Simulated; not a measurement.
**Stiffness of AgBr from strained cells**

```
CELL_PARAMETERS angstrom
0.00000 2.88605 2.88605
2.88605 0.00000 2.88605
2.88605 2.88605 0.00000
ATOMIC_POSITIONS crystal
Ag 0.50000 0.50000 0.50000
Br 0.00000 0.00000 0.00000
```

Atom numbers follow the list: Ag1, Br2.

The cell is COD entry 9011682, as deposited and not checked against the literature; nothing was relaxed.

All numbers below come from DFT, PBE, all-electron LAPW, scalar-relativistic.

Sampling and basis: a Γ-centred 7×7×7 k mesh, Fermi–Dirac smearing of 0.02 eV, basis error target 0.5 meV/atom, no spin polarisation.

The unstrained cell is at 1.52 GPa. Large strains and very small stresses are left out. Each strain is applied once, with fractional coordinates held (clamped ions), and σ below is the change of stress, positive in tension. One finite strain gives stress–strain coefficients at this pressure with an error of the order of the strain times third-order constants, a few per cent for each per cent of strain.

Estimate the stiffness probed by this change, and the stress that it gives: z strained by -3 % at fixed volume.

σzz − σxx = -1.53 GPa and εzz − εxx = -0.0453, so C11 − C12 = (σzz − σxx)/(εzz − εxx) = 34 GPa.

Scaling the volume by 0.9750 and 1.0250 gives 2.78 GPa and 0.44 GPa. Combine this with the best C11 − C12 to estimate C11 and C12.

B = −ΔP/Δln V = 46.9 GPa = (C11 + 2 C12)/3; with C11 − C12 = 33.8 GPa, C11 = B + (2/3)(C11 − C12) = 69 GPa and C12 = B − (C11 − C12)/3 = 36 GPa.

Run times: 4 timed runs behind this (inputs of 2 atoms) took 3.8 to 16 s of wall time each, on one thread of AMD EPYC 9R45 (Zen 5) or Arm Neoverse V1. Launch command: `dft run input.yaml --threads 1 --pin off --max-ram 2048MiB --backend cpu --events-out ev --progress --plain --runs-dir out`. The hosts were shared with other jobs. The program was a development build.
